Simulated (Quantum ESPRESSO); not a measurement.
Crystal: BaAs2Ru2.

```
Ba Ru As
1.0
    -2.08560    2.08560    6.21246
     2.08560   -2.08560    6.21246
     2.08560    2.08560   -6.21246
Ba Ru As
1 2 2
Cartesian
  0.0000 0.0000 0.0000
  2.0856 0.0000 3.1062
  0.0000 2.0856 3.1062
  0.0000 0.0000 4.3317
  0.0000 0.0000 8.0932
```

The cell is a database's computed one.

Base run:

| Property | Result |
| --- | --- |
| Program | Quantum ESPRESSO 7.5 |
| Functional | PBEsol |
| Potentials or basis | GBRV 1.5 PBEsol |
| Cutoff | 612 eV |
| Density cutoff | 4898 eV |
| k mesh | 9 × 9 × 9 |
| Occupations | fermi-dirac, width 0.05 eV |
| Spin | no spin polarisation |

Its results: band gap on the k mesh none (metal or under the smearing width); pressure -2.3 GPa; largest force 0.151 eV/Å.

Problem. The run is repeated on the same cell with these changes: functional from PBEsol to PBE; potentials or basis from GBRV 1.5 PBEsol to GBRV 1.5 PBE. What comes out?

Solution. Band gap on the k mesh none (metal or under the smearing width); pressure 2.3 GPa; largest force 0.485 eV/Å.

Caveats: spin-orbit coupling is left out, which moves the levels of the heavy elements.

Wall times with 5 atoms in the input: PBE band structure, 6.9 min; PBEsol band structure, 7 min. They ran on 2 MPI ranks of Arm Neoverse V1. The times give a sense of scale, and aren't a controlled comparison. The hosts were shared, so the times are rough.
